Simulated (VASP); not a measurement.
The system is LaTe.

```
La Te
1.0
     0.00000    3.21800    3.21800
     3.21800    0.00000    3.21800
     3.21800    3.21800    0.00000
La Te
1 1
Direct
  0.00000 0.00000 0.00000
  0.50000 0.50000 0.50000
```

| Item | Value |
| --- | --- |
| Program | VASP 6.6.1 |
| Task | relaxation of cell and atoms |
| Functional | PBE |
| Potentials or basis | VASP PAW PBE potentials, release 64 (La, Te) |
| Cutoff | 600 eV |
| k mesh | 7 × 7 × 7 |
| Occupations | fermi-dirac, width 0.05 eV |
| Spin | no spin polarisation |

At the start: pressure 1.3 GPa; volume 33.32 Å³/atom.

Problem. Where does the relaxation end?

Solution. Over 3 steps the energy falls by 3.1 meV/atom and the volume is 34.09 Å³/atom (+2.3 %); space group Fm-3m (No. 225, to 0.05 Å).

Step by step:
```csv
step,energy change (eV),largest force (eV/Å),pressure (GPa),volume (Å³)
1,0.0000,0.0000,1.32,66.65
2,-0.0030,0.0000,-0.88,69.33
3,-0.0062,0.0000,0.00,68.19
```

Final structure:
```xyz
2
Lattice="0.0000 3.2426 3.2426 3.2426 0.0000 3.2426 3.2426 3.2426 0.0000" Properties=species:S:1:pos:R:3 pbc="T T T"
La    0.0000    0.0000    0.0000
Te    3.2426    3.2426    3.2426
```

The PBE cell relaxation behind this (2 atoms in its input) needed 84 s on one MPI rank of AMD EPYC 7R43 (Zen 3). Launch command: `mpirun -np 1 vasp_std > vasp.out`. The host was shared with other jobs, which can slow a run.
